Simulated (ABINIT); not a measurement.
A run of ABINIT 10.8.3 (patched build):

run.abi

```
# Pseudopotentials
pp_dirpath "./"
pseudos "Ni.GGA_PBE-JTH.xml, O.GGA_PBE-JTH.xml, H.GGA_PBE-JTH.xml"

# Structure
acell 5.9087956465 5.9087956466 8.70407853
rprim
     1.0000000000     0.0000000000     0.0000000000
    -0.5000000000     0.8660254038     0.0000000000
     0.0000000000     0.0000000000     1.0000000000
ntypat 3
znucl 28 8 1
natom 5
typat 1 2 2 3 3
xcart
     0.0000000000     0.0000000000     0.0000000000
     1.5634000002     0.9026294108     3.6143282000
    -0.0000000002     1.8052588218     0.9916718000
     1.5634000002     0.9026294108     2.5162578000
    -0.0000000002     1.8052588218     2.0897422000 Angstrom

# Plane-wave basis
ecut 1115.666836 eV
pawecutdg 63.0
pawxcdev 0
pawovlp 30

# k points
kptopt 1
ngkpt 10 10 6
nshiftk 1
shiftk 0.0 0.0 0.0

# Exchange and correlation
ixc -116133

# Bands and occupations
nband 21
occopt 3
tsmear 0.05 eV

# Spin
nsppol 2
spinat
     0.0000000000     0.0000000000     1.0000000000
     0.0000000000     0.0000000000     0.0000000000
     0.0000000000     0.0000000000     0.0000000000
     0.0000000000     0.0000000000     0.0000000000
     0.0000000000     0.0000000000     0.0000000000

# SCF cycle
nstep 100
tolvrs 1.0e-9

# Output
iomode 3
prtwf 0
prteig 0
prtebands 0
enunit 2
prtden 1
prtvha 1
prtvclmb 1
prtpot 1
```

Potentials or basis: JTH PAW PBE v2.0.

Launch:

```bash
$ mpirun --bind-to none -np 4 abinit run.abi > log 2>&1
```

Hardware: 4 MPI ranks on AMD EPYC 7R43 64-Core Processor (Zen 3), on a shared host.

Q: How long does it take, and how much memory?

A: It took 2.9 min on 4 MPI ranks on AMD EPYC 7R43 64-Core Processor (Zen 3), with other jobs on the host, peak memory 0.96 GiB a rank. Counts: scf iterations 25, mpi ranks 4, k points 72, bands 21, plane waves 3331.
